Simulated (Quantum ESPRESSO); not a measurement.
**InRh: equation of state with PBEsol**

Crystal: InRh.

```
In Rh
1.0
     3.19600    0.00000    0.00000
     0.00000    3.19600    0.00000
     0.00000    0.00000    3.19600
In Rh
1 1
Cartesian
  1.5980 1.5980 1.5980
  0.0000 0.0000 0.0000
```

```yaml
Program: Quantum ESPRESSO 7.5
Task: equation of state
Functional: PBEsol
Potentials_or_basis: GBRV 1.5 PBEsol
Cutoff: 762 eV
Density_cutoff: 6095 eV
k_mesh: 8 × 8 × 8
Occupations: fermi-dirac, width 0.05 eV
Spin: no spin polarisation
Mixing_beta: 0.5
Most_SCF_iterations: 120
SCF_threshold: 4e-10 Ry
```

```yaml
Equilibrium_volume: 16.17 Å³/atom
Bulk_modulus: 175 GPa
Pressure_derivative_of_the_bulk_modulus: 5.1
```

Energy against volume, from the lowest point:
| volume (Å³/atom) | energy (meV/atom) |
| --- | --- |
| 15.343 | 24.88 |
| 15.670 | 8.24 |
| 15.996 | 0.28 |
| 16.323 | 0.00 |
| 16.649 | 6.52 |
| 16.976 | 19.04 |
| 17.302 | 36.86 |

All runs of the series together: 2.8 min on 2 threads of Arm Neoverse N1, with other jobs on the host.
